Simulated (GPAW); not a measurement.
# BW (Cmcm) in GPAW: equation of state with r2SCAN

Aim: the equation of state of BW with r2SCAN.

Everything below comes from runs of GPAW 26.7.0. Logs are shortened: lines on timing, memory, paths and dates and some standing lists are left out, and cuts for length are marked. The log counts tension as positive stress, the text compression.

### Step 1. Starting point

The structure is orthorhombic, space group Cmcm (No. 63). The conventional cell has a = 3.162 Å, b = 8.482 Å, c = 3.095 Å, α = 90.00°, β = 90.00°, γ = 90.00°. Around W (site symmetry m2m) lie 7 B at 2.32 to 2.50 Å. B (site symmetry m2m) is surrounded by 2 B at 1.86 Å.

The cell comes from a database or a generator and needn't be the stable form of this composition.

### Step 2. Equation of state, r2SCAN

run.py

```python
from ase import Atoms
from ase.eos import EquationOfState
from ase.io import Trajectory
from ase.units import GPa
from ase.parallel import parprint
from gpaw import GPAW, PW

atoms = Atoms(['W', 'W', 'B', 'B'],
              cell=[[1.58090606, -4.24111568, 0.0],
                    [1.58090606, 4.24111568, 0.0],
                    [0.0, 0.0, 3.0951265]],
              scaled_positions=[[0.14461477, 0.85538523, 0.25],
                                [0.85538523, 0.14461477, 0.75],
                                [0.43897816, 0.56102184, 0.25],
                                [0.56102184, 0.43897816, 0.75]],
              pbc=True)

traj = Trajectory('eos.traj', 'w')
volumes, energies = [], []
for x in [0.94, 0.96, 0.98, 1.0, 1.02, 1.04, 1.06]:
    a = atoms.copy()
    a.set_cell(atoms.cell * x**(1 / 3), scale_atoms=True)
    calc = GPAW(mode=PW(800),
                xc='MGGA_X_R2SCAN+MGGA_C_R2SCAN',
                kpts={'size': (6, 6, 6), 'gamma': True},
                occupations={'name': 'fermi-dirac', 'width': 0.05},
                nbands=33,
                convergence={'density': 1e-05, 'energy': 1e-05},
                maxiter=150,
                txt=f'eos-{x:.2f}.txt')
    a.calc = calc
    energies.append(a.get_potential_energy(force_consistent=True))
    volumes.append(a.get_volume())
    p = -a.get_stress()[:3].mean() / GPa
    calc.write(f'eos-{x:.2f}.gpw')
    traj.write(a)
    parprint(f'{x:.2f} {volumes[-1]:10.4f} A^3 {energies[-1]:14.6f} eV {p:9.3f} GPa', flush=True)

v0, e0, B = EquationOfState(volumes, energies, eos='birchmurnaghan').fit()
parprint(f'V0 = {v0:.4f} A^3, E0 = {e0:.6f} eV, B0 = {B / GPa:.2f} GPa')
```

Potentials or basis: GPAW PAW data sets (gpaw-data 1.2.1), pw.

Command:

```bash
> OMP_NUM_THREADS=1 mpirun -n 4 gpaw python run.py
```

What it wrote:

```text
__  _  _
 | _ |_)|_||  |
 |__||  | ||/\| - 26.7.0

Input parameters:
  mode=PW(ecut=800.0),
  convergence={'density': 1e-05, 'energy': 1e-05},
  kpts=MonkhorstPack(size=(6, 6, 6), gamma=True),
  maxiter=150,
  nbands=33,
  occupations=Occupations(name='fermi-dirac', width=0.05),
  xc=XC(name='MGGA_X_R2SCAN+MGGA_C_R2SCAN')

Diagonalizing LCAO Hamiltonian
Converting LCAO to pw mode

         B W
       W B

Atoms  # Å, Bohr magnetons
|   | symbol |        x |         y |        z |    initial magnetic moments |
|---|--------|----------|-----------|----------|-----------------------------|
| 0 |      W | 1.548634 |  2.952923 | 0.757986 | ( 0.0000,  0.0000,  0.0000) |
| 1 |      W | 1.548634 | -2.952923 | 2.273957 | ( 0.0000,  0.0000,  0.0000) |
| 2 |      B | 1.548634 |  0.507035 | 0.757986 | ( 0.0000,  0.0000,  0.0000) |
| 3 |      B | 1.548634 | -0.507035 | 2.273957 | ( 0.0000,  0.0000,  0.0000) |

Unit cell  # Å
| periodic |        x |         y |        z |  lengths |     angles |
|----------|----------|-----------|----------|----------|------------|
|      yes | 1.548634 | -4.154538 | 0.000000 | 4.433785 |  90.000000 |
|      yes | 1.548634 |  4.154538 | 0.000000 | 4.433785 |  90.000000 |
|      yes | 0.000000 |  0.000000 | 3.031943 | 3.031943 | 139.113404 |

Number of symmetries: 4
Symmetry operations  # r_c * U_cc + t_c -> r_c
|   | kind |            matrix            |
|---|------|------------------------------|
| 0 |  E   |  1, 0, 0,  0, 1, 0,  0, 0, 1 |
| 1 |  C2  |  0, 1, 0,  1, 0, 0,  0, 0,-1 |
| 2 |  σ   |  0,-1, 0, -1, 0, 0,  0, 0, 1 |
| 3 |  i   | -1, 0, 0,  0,-1, 0,  0, 0,-1 |

BZ-sampling:
  Number of BZ points: 216
  Number of IBZ points: 68

  Monkhorst-Pack size: [6, 6, 6]
  Monkhorst-Pack shift: [0.08333333333333333, 0.08333333333333333, 0.08333333333333333]

K-points  # in reciprocal-cell coordinates
|     |                                coordinates |     weight |
|-----|--------------------------------------------|------------|
|   0 | (  0.00000000,   0.00000000,   0.00000000) | 0.00462963 |
|   1 | (  0.00000000,   0.00000000,   0.16666667) | 0.00925926 |
|   2 | (  0.00000000,   0.00000000,   0.33333333) | 0.00925926 |
|   3 | (  0.00000000,   0.00000000,   0.50000000) | 0.00462963 |
|   4 | (  0.16666667,  -0.16666667,  -0.33333333) | 0.00925926 |
|   5 | (  0.16666667,  -0.16666667,  -0.16666667) | 0.00925926 |
|   6 | (  0.16666667,  -0.16666667,   0.00000000) | 0.00925926 |
|   7 | (  0.16666667,  -0.16666667,   0.16666667) | 0.00925926 |
|   8 | (  0.16666667,  -0.16666667,   0.33333333) | 0.00925926 |
|   9 | (  0.16666667,  -0.16666667,   0.50000000) | 0.00925926 |
| ... |                                            |            |
|  67 | (  0.50000000,   0.50000000,   0.50000000) | 0.00462963 |

Plane wave coefficients: 2019
Cutoff: 800.0 eV

Spin-components: 1 (collinear spins)
Bands:           33
Projectors:      22
Spin-degeneracy: 2
Datatype:        complex128

Parallelization:
  kpt:    4
  domain: 1
  band:   1

Density:
  Valence electrons: 34.0
  Components: 1
  Grid points: [30 30 20]
  Charge: 0.0  # |e|

Potential:
  Grid points: [30 30 20]

species:
  W:
    name:    Tungsten
    Z:       74.0
    valence: 14
    core:    60
    charge:  0.0  # [|e|]
    compensation charges:
      type: gauss
      rc: 0.40  # [Å]
      lmax: 2
    cutoffs:
      filter: 2.36  # [Å]
      core: 3.02  # [Å]
    projectors
    | kind |    occ | energy [eV] | rcut [Å] |
    |------|--------|-------------|----------|
    |   5s |  2.000 |     -78.830 |    1.344 |
    |   6s |  2.000 |      -5.697 |    1.344 |
    |   5p |  6.000 |     -43.233 |    1.355 |
    |   6p |  0.000 |      -1.367 |    1.355 |
    |   5d |  4.000 |      -4.494 |    1.228 |
    |    d |        |      22.717 |    1.228 |

    Using partial waves for W as LCAO basis

  B:
    name:    Boron
    Z:       5.0
    valence: 3
    core:    2
    charge:  0.0  # [|e|]
    compensation charges:
      type: gauss
      rc: 0.20  # [Å]
      lmax: 2
    cutoffs:
      filter: 1.14  # [Å]
      core: 1.38  # [Å]
    projectors
    | kind |    occ | energy [eV] | rcut [Å] |
    |------|--------|-------------|----------|
    |   2s |  2.000 |      -9.443 |    0.635 |
    |   2p |  1.000 |      -3.606 |    0.635 |
    |    s |        |      17.768 |    0.635 |
    |    p |        |      23.605 |    0.635 |
    |    d |        |       0.000 |    0.635 |

    Using partial waves for B as LCAO basis

Reference energy: -878882.322445  # eV

eigensolver:
  PPCG
  Converge bands: occupied
  niter=2

density mixing:
  MSR1-Mixer
  Pratt-step length: 0.05
  Maximum mixing coefficient: 0.75
  Old densities: 10
  SVD Regularization: 0.005
  Good broyden scale: 1.0
  Trust region scale: 1.0
  Backstep threshold: 4.0
  History deletion threshold: 6.0
  Fourier metric: weight=20.0, sigma=0.015

occupation numbers:
  Fermi-Dirac:
    width: 0.0500  # eV

poisson solver:
  ecut: 6400.0  # eV

xc functional:
  name: MGGA_X_R2SCAN+MGGA_C_R2SCAN with 2 nearest neighbor stencil

convergence criteria:
- Maximum integral of absolute [dens]ity change: 1e-05 electrons / valence electron
- Maximum [total energy] change in last 3 cyles: 1e-05 eV / valence electron
- Maximum integral of absolute [eigenst]ate change: 4e-08 eV^2 / valence electron
maximum number of iterations: 150

SCF iterations
|iter     | |      energy | eigst |  dens |
|---------|-|-------------|-------|-------|
|iter:   1| |  -73.167682 | +0.18 |       |
|iter:   2| |  -67.327316 | -1.68 | -1.10 |
|iter:   3| |  -66.621456 | -1.98 | -1.18 |
|iter:   4| |  -66.629821 | -2.42 | -1.59 |
|iter:   5| |  -66.661725 | -3.22 | -2.11 |
|iter:   6| |  -66.667811 | -3.90 | -2.45 |
|iter:   7| |  -66.667872 | -5.74 | -3.34 |
|iter:   8| |  -66.667892c| -6.33 | -3.77 |
|iter:   9| |  -66.667896c| -8.00c| -4.51 |
|iter:  10| |  -66.667897c| -7.80c| -5.04c|

Converged in 10 steps
Energy contributions relative to reference atoms: (reference = -878882.322445)

Energy contributions:
  Kinetic:          69.427348
  Coulomb:         -63.769681
  Zero:              0.020866
  External:          0.000000
  Xc:              -72.339807
  Entropy:          -0.013244
  Spinorbit:         0.000000
  ----------------------------
  Free energy:     -66.674519
  Extrapolated:    -66.667897

dipole moment: (0.000006, 0.000000, 0.000006)  # |e|*Ang

Fermi level: 16.468
Eigenvalues  # (at kpt = [0.000, 0.000, 0.000])
| band index |      eig [eV] | occ [0-2] |
|------------|---------------|-----------|
|          0 |       -59.927 |     2.000 |
|        ... |               |           |
|         10 |        10.270 |     2.000 |
|         11 |        10.914 |     2.000 |
|         12 |        11.163 |     2.000 |
|         13 |        11.362 |     2.000 |
|         14 |        13.354 |     2.000 |
|         15 |        14.971 |     2.000 |
[... 8 lines left out ...]
|         24 |        24.884 |     0.000 |
|         25 |        24.964 |     0.000 |
|        ... |               |           |
|         32 |        36.089 |     0.000 |

No gap
No difference between direct/indirect transitions

Stress tensor  # eV/Ang^3
|         x |         y |         z |
|-----------|-----------|-----------|
| -0.141698 |  0.000000 |  0.000000 |
|  0.000000 | -0.154506 | -0.000000 |
|  0.000000 | -0.000000 | -0.152292 |

# Writing to eos-0.94.gpw (mode='')
```

Run time: 9.9 min. Hardware: 4 MPI ranks of Arm Neoverse V1, shared host; peak memory 0.8 GiB.

What came out:

```yaml
Equilibrium_volume: "10.36 Å³/atom (rough: see the caveat)"
Bulk_modulus_at_fixed_shape_and_positions: 352 GPa (rough)
```

Energy against volume, from the lowest point:
| volume (Å³/atom) | energy (meV/atom) |
| --- | --- |
| 9.754 | 43.58 |
| 9.961 | 18.30 |
| 10.169 | 4.12 |
| 10.376 | 0.00 |
| 10.584 | 4.95 |
| 10.791 | 18.12 |
| 10.999 | 38.70 |

Caveat: the cell was scaled at fixed shape and fractional positions, which overstates the stiffness of a crystal with free parameters, most of all of layers and chains; the PAW data sets were made with another functional, which shifts forces and pressure a little. The run has no spin-orbit coupling, so splittings on W are missing.
